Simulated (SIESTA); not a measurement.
Crystal: FeO2.

```
Fe O
1.0
     1.49585    0.86363    4.92114
    -1.49585    0.86363    4.92114
     0.00000   -1.72726    4.92114
Fe O
1 2
Cartesian
  0.0000 0.0000 7.3817
  0.0000 0.0000 3.4264
  0.0000 0.0000 11.3371
```

The cell comes from a database or a generator and needn't be the stable form of this composition.

Program: SIESTA 5.4.2. Alike in all runs: task density of states; potentials or basis PseudoDojo 0.4 standard (PBEsol files), DZP (energy shift 0.003 Ry; two zetas on semicore shells); spin collinear, ferromagnetic start; cell as given; k mesh 8 × 8 × 8; smearing fermi-dirac 0.05 eV; grid cutoff 800 Ry; energy shift 0.003 Ry.

**Question.** Order these runs on this cell by their pressure, lowest first.
A. level PBEsol+U; U Fe d U = 2 eV
B. level PBEsol
C. level PBEsol+U; U Fe d U = 6 eV
D. level PBEsol+U; U Fe d U = 4 eV

**Answer.** B (-23.0 GPa), A (-7.4 GPa), D (-4.3 GPa), C (-1.0 GPa).

Caveats: short orbitals over semicore shells can move pressures by several GPa; the basis of atomic orbitals isn't converged, which shifts pressures, moduli and gaps; a cell with one magnetic atom can't hold antiferromagnetic order, which such compounds often take; semilocal functionals often make such compounds metallic where correlation or magnetic order opens a gap, which also shifts bond lengths (some runs); forces of over 1 eV/Å show positions far from the minimum, so gaps and moduli don't describe the material at rest (some runs).

Timing: 4 timed runs behind this (inputs of 3 atoms) needed 2.6 to 3.2 min of wall time each, on one thread of AMD EPYC 9R45 (Zen 5). Launch command of the longest: `siesta < FeO2.fdf > FeO2.out 2>&1`. The hosts were shared with other jobs.
